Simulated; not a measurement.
# H₄OF₂ and a variant

Base: a structure deposited in the COD whose atoms were relaxed with PBE, the cell held.

```yaml
crystal:
  lattice:
    - [3.47100, 0.00000, 0.00000]
    - [0.00000, 6.00900, 0.00000]
    - [-1.34625, 0.00000, 11.29002]
  atoms:
    - { symbol: H, position: [0.07893, 0.35106, 0.38510] }
    - { symbol: H, position: [0.92107, 0.85106, 0.11490] }
    - { symbol: H, position: [0.92107, 0.64894, 0.61490] }
    - { symbol: H, position: [0.07893, 0.14894, 0.88510] }
    - { symbol: H, position: [0.26691, 0.30588, 0.05554] }
    - { symbol: H, position: [0.73309, 0.80588, 0.44446] }
    - { symbol: H, position: [0.73309, 0.69412, 0.94446] }
    - { symbol: H, position: [0.26691, 0.19412, 0.55554] }
    - { symbol: H, position: [0.33227, 0.39700, 0.19721] }
    - { symbol: H, position: [0.66773, 0.89700, 0.30279] }
    - { symbol: H, position: [0.66773, 0.60300, 0.80279] }
    - { symbol: H, position: [0.33227, 0.10300, 0.69721] }
    - { symbol: H, position: [0.59686, 0.18446, 0.15427] }
    - { symbol: H, position: [0.40314, 0.68446, 0.34573] }
    - { symbol: H, position: [0.40314, 0.81554, 0.84573] }
    - { symbol: H, position: [0.59686, 0.31554, 0.65427] }
    - { symbol: O, position: [0.46181, 0.33239, 0.12782] }
    - { symbol: O, position: [0.53819, 0.83239, 0.37218] }
    - { symbol: O, position: [0.53819, 0.66761, 0.87218] }
    - { symbol: O, position: [0.46181, 0.16761, 0.62782] }
    - { symbol: F, position: [0.19508, 0.48679, 0.30382] }
    - { symbol: F, position: [0.80492, 0.98679, 0.19618] }
    - { symbol: F, position: [0.80492, 0.51321, 0.69618] }
    - { symbol: F, position: [0.19508, 0.01321, 0.80382] }
    - { symbol: F, position: [0.97743, 0.25075, 0.44736] }
    - { symbol: F, position: [0.02257, 0.75075, 0.05264] }
    - { symbol: F, position: [0.02257, 0.74925, 0.55264] }
    - { symbol: F, position: [0.97743, 0.24925, 0.94736] }
```

Sites (sets of like atoms) are named by element and the number of their first atom in this list.

Computed with an electronic-structure code: DFT, PBE, plane waves and PAW, scalar-relativistic, 420 eV cutoff, Γ-centred 6×4×2 k-points, Fermi–Dirac smearing 0.02 eV.

Gradients in 10²¹ V/m²:

```csv
site,atoms,V_zz base,η base,V_zz variant,η variant
H1,"1, 3",1.74,0.04,1.73,0.03
H2,"2, 4",1.74,0.04,1.74,0.03
H5,"5, 7",2.44,0.15,2.44,0.16
H6,"6, 8",2.44,0.15,2.46,0.15
H9,"9, 11",2.04,0.15,2.04,0.15
H10,"10, 12",2.04,0.15,2.04,0.15
H13,"13, 15",1.94,0.19,1.95,0.19
H14,"14, 16",1.94,0.19,1.93,0.19
O17,"17, 19",-12.96,0.10,-12.98,0.10
O18,"18, 20",-12.96,0.10,-12.93,0.10
F21,"21, 23",-7.23,0.47,-7.24,0.46
F22,"22, 24",-7.23,0.47,-7.24,0.47
F25,"25, 27",15.83,0.30,15.82,0.30
F26,"26, 28",15.83,0.30,15.82,0.31
```

**Question.** Which change was made?
A. atom 21 (F) moved by 0.10 Å along (-0.086, -0.016, -0.048) Å
B. volume scaled by 0.95, ions relaxed
C. xy engineering shear strain of -2 %, ions relaxed
D. z stretched by 4 %, ions relaxed

**Answer.** C. It leaves 14 symmetry-distinct sites where the base has 7, which no other option does. The largest change of V_zz is on O18, from -12.96 to -12.93. The whole tensor moves most on F25, by 0.34 along its most changed direction. In per cent, |V_zz| changes by -1 to 0 on H, 0 on O, 0 on F (all sites that start above 0.5).

Cost: 5 timed runs behind this (inputs of 28 atoms) needed 65 s to 3.8 min of wall time each (median 87 s), on one thread of Arm Neoverse V1. Launch command: `dft run input.yaml --threads 1 --pin off --max-ram 3072MiB --backend cpu --events-out ev --progress --plain --runs-dir out`. The hosts were shared, so the times are rough. The program was a development build.
